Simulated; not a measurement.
The system is LaNiC2.

```
La Ni C
1.0
     3.99680    0.00000    0.00000
     0.00000    2.26940    3.05973
     0.00000   -2.26940    3.05973
La Ni C
1 1 2
Direct
  0.00000 0.00054 0.00054
  0.50000 0.61158 0.61158
  0.50000 0.15180 0.45108
  0.50000 0.45108 0.15180
```

The cell is a database's computed one.

| Quantity | Value |
| --- | --- |
| Program | unnamed code |
| Task | relaxation of cell and atoms |
| Functional | revPBE |
| Dispersion | D4 |
| Potentials or basis | built-in PAW |
| Cutoff | 420 eV (not typed: the program's choice for these potentials) |
| k mesh | 7 × 7 × 7 |
| Occupations | fermi-dirac, width 0.05 eV |
| Spin | collinear spin, ferromagnetic start |
| Starting moments | [0.0, 1.0, 0.0, 0.0] μB |

At the start: volume 13.88 Å³/atom.

Task: Where does the relaxation end?

Result: It ends after 6 steps and the volume is 13.63 Å³/atom (-1.8 %); space group Amm2 (No. 38, to 0.05 Å); moment 0.00 μB per cell.

Step by step:
| step | energy change (eV) | largest force (eV/Å) | volume (Å³) |
| --- | --- | --- | --- |
| 1 | 0.0000 | 0.2851 | 55.51 |
| 2 | -0.0110 | 0.1297 | 54.63 |
| 3 | -0.0117 | 0.0047 | 54.49 |
| 4 | -0.0117 | 0.0070 | 54.53 |
| 5 | -0.0117 | 0.0019 | 54.52 |
| 6 | -0.0106 | 0.0019 | 54.52 |

Final structure:
```xyz
4
Lattice="3.9322 0.0000 0.0000 0.0000 2.2744 3.0482 0.0000 -2.2744 3.0482" Properties=species:S:1:pos:R:3 pbc="T T T"
La    0.0000    0.0000    0.0016
Ni    1.9661    0.0000    3.7277
C     1.9661   -0.6837    1.8389
C     1.9661    0.6837    1.8389
```

Caveat: the plane-wave basis is chosen anew once the cell has moved, so the energies of steps on either side of that aren't comparable; pairwise dispersion overbinds metals, which lowers pressure and volume; the PAW data sets come from PBE, with cores solved anew for the run's functional, which leaves a small shift of forces and pressure; the starting moments weren't kept.

Time and hardware: the revPBE+D4 cell relaxation behind this (4 atoms in its input) needed 69 s on 2 threads of Intel Xeon Platinum 8488C (Sapphire Rapids), with a peak memory of 0.57 GiB. Command: `dft run input.yaml --threads 2 --pin off --max-ram 5632MiB --backend cpu --events-out ev --progress --plain --runs-dir out`. The host was shared with other jobs. The program was a development build.
